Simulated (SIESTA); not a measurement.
Runs of SIESTA 5.4.2 on ZrO2. Symmetry: Pca2_1, No. 29, orthorhombic system. The conventional cell has a = 5.260 Å, b = 5.068 Å, c = 5.077 Å, α = 90.00°, β = 90.00°, γ = 90.00°. Around Zr (site symmetry 1) lie 7 O at 2.05 to 2.26 Å. O (site symmetry 1) has 4 Zr at 2.11 to 2.26 Å as nearest neighbours. Around O (site symmetry 1) lie 3 Zr at 2.05 to 2.15 Å. Measurements of this composition are mostly on another form, of space group No. 14.

```tsv
potentials or basis	gap on the mesh (eV)	pressure (GPa)	largest force (eV/Å)
PseudoDojo 0.4 standard (PBE files), DZP (energy shift 0.003 Ry; two zetas on semicore shells)	3.66	11.7	0.28
PseudoDojo 0.4 standard (PBE files), SZ (energy shift 0.003 Ry)	2.95	7.7	0.48
PseudoDojo 0.4 standard (PBE files), TZDP (energy shift 0.003 Ry; two zetas on semicore shells)	(a)	9.7	0.24
PseudoDojo 0.4 standard (PBE files), DZDP (energy shift 0.003 Ry; two zetas on semicore shells)	3.72	(b)	0.29
PseudoDojo 0.4 standard (PBE files), SZP (energy shift 0.003 Ry)	3.29	14.1	0.43
```

Alike in all rows: task band structure; level PBE; no spin polarisation; cell as given; k mesh 4 × 4 × 4; smearing fermi-dirac 0.05 eV; grid cutoff 800 Ry; energy shift 0.003 Ry.

Estimate the missing entries.

(a) 3.76; (b) 11.1.

Caveats: the basis of atomic orbitals isn't converged, which shifts pressures, moduli and gaps; the basis has no polarisation orbitals (some runs).

A k mesh can miss the band edges, and the runs leave out spin-orbit coupling on Zr.

Cost: 5 timed runs behind this (PBE band structure; inputs of 12 atoms) took 67 s to 9 min of wall time each (median 4.1 min), on one thread of Intel Xeon Platinum 8488C (Sapphire Rapids). Launch command of the longest: `siesta < ZrO2.fdf > ZrO2.out 2>&1`. The hosts were shared, so the times are rough.
